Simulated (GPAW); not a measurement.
The system is TaTi3.

```
Ta Ti
1.0
     0.00000    3.26653    3.26653
     3.26653    0.00000    3.26653
     3.26653    3.26653    0.00000
Ta Ti
1 3
Direct
  0.00000 0.00000 0.00000
  0.50000 0.50000 0.50000
  0.75000 0.75000 0.75000
  0.25000 0.25000 0.25000
```

The cell comes from a database or a generator and needn't be the stable form of this composition.

```yaml
Program: GPAW 26.7.0
Task: relaxation of cell and atoms
Functional: PBEsol
Dispersion: D3(BJ)
Potentials_or_basis: PAW data sets generated in the run's folder for this functional
Cutoff: 600 eV
Basis: pw
k_mesh: 7 × 7 × 7
Occupations: fermi-dirac, width 0.05 eV
Spin: no spin polarisation
```

At the start: pressure -11.2 GPa; volume 17.43 Å³/atom.

**Question.** Where does the relaxation end?

**Answer.** Over 4 steps the energy falls by 49.7 meV/atom and the volume is 15.93 Å³/atom (-8.6 %); space group Fm-3m (No. 225, to 0.05 Å).

The path:
| step | energy change (eV) | largest force (eV/Å) | pressure (GPa) | volume (Å³) |
| --- | --- | --- | --- | --- |
| 1 | 0.0000 | 0.0000 | -11.17 | 69.71 |
| 2 | -0.0552 | 0.0000 | -9.76 | 68.81 |
| 3 | -0.1975 | 0.0000 | 0.58 | 63.44 |
| 4 | -0.1989 | 0.0000 | -0.03 | 63.70 |

Final structure:
```cif
data_structure
_symmetry_space_group_name_H-M 'P 1'
_symmetry_Int_Tables_number 1
_cell_length_a 4.4829
_cell_length_b 4.4829
_cell_length_c 4.4829
_cell_angle_alpha 60.000
_cell_angle_beta 60.000
_cell_angle_gamma 60.000
_cell_volume 63.70
loop_
_atom_site_label
_atom_site_type_symbol
_atom_site_fract_x
_atom_site_fract_y
_atom_site_fract_z
_atom_site_occupancy
Ta1 Ta 0.00000 0.00000 0.00000 1
Ti1 Ti 0.50000 0.50000 0.50000 1
Ti2 Ti 0.75000 0.75000 0.75000 1
Ti3 Ti 0.25000 0.25000 0.25000 1
```

Caveat: the real-space grid changes only in steps as the cell moves; pairwise dispersion overbinds metals, which lowers pressure and volume.

Cost: the PBEsol+D3(BJ) cell relaxation behind this (4 atoms in its input) took 3.3 min of wall time on one thread of Arm Neoverse V2. The host was shared, so the time is rough.
